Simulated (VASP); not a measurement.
# Ti2AlC: core levels with r2SCAN

Ti2AlC:

```
Ti Al C
1.0
     3.05745    0.00000    0.00000
    -1.52872    2.64783    0.00000
     0.00000    0.00000   13.68598
Ti Al C
4 2 2
Direct
  0.33333 0.66667 0.08401
  0.66667 0.33333 0.58401
  0.66667 0.33333 0.91599
  0.33333 0.66667 0.41599
  0.33333 0.66667 0.75000
  0.66667 0.33333 0.25000
  0.00000 0.00000 0.00000
  0.00000 0.00000 0.50000
```

The cell comes from a database or a generator and needn't be the stable form of this composition.

* Program: VASP 6.6.1
* Task: core levels
* Functional: r2SCAN
* Potentials or basis: VASP PAW PBE potentials, release 64 (Ti_sv, Al, C)
* Cutoff: 520 eV
* k mesh: 11 × 11 × 3
* Occupations: methfessel-paxton, width 0.1 eV
* Spin: no spin polarisation
* Further INCAR settings: ALGO = Normal; EDIFF = 1e-06; AMIX = 0.2

```yaml
Pressure: 0.1 GPa
Largest_force: 0.025 eV/Å
Band_gap_on_the_k_mesh: none (metal or under the smearing width)
```

Forces in eV/Å, atoms in the order of the input:
```
Ti   0.000  0.000 -0.025
Ti   0.000  0.000 -0.025
Ti   0.000  0.000  0.025
Ti   0.000  0.000  0.025
Al   0.000  0.000  0.000
Al   0.000  0.000  0.000
C    0.000  0.000  0.000
C    0.000  0.000  0.000
```

Stress tensor (GPa, compression positive):
```
0.10 0.00 0.00
0.00 0.10 0.00
0.00 0.00 0.19
```

Levels at points of the mesh, in eV from the Fermi level:
```tsv
k point	band 30	band 31	band 32	band 33	band 34	band 35
(0.00, 0.00, 0.00)	0.87	1.12	1.12	1.14	1.14	1.91
```

Core levels (eV, on the scale of the bands):
```tsv
atom	levels
1 Ti	1s -4900.3, 2s -537.5, 2p -445.4
2 Ti	1s -4900.3, 2s -537.5, 2p -445.4
3 Ti	1s -4900.3, 2s -537.5, 2p -445.4
4 Ti	1s -4900.3, 2s -537.5, 2p -445.4
5 Al	1s -1521.6, 2s -101.6, 2p -62.5
6 Al	1s -1521.6, 2s -101.6, 2p -62.5
```

It took 5.8 min on 4 MPI ranks on AMD EPYC 7R13 Processor (Zen 3), on a shared host, peak memory 0.3 GiB a rank.

Caveat: the PAW data sets were made with another functional, which shifts forces and pressure a little.
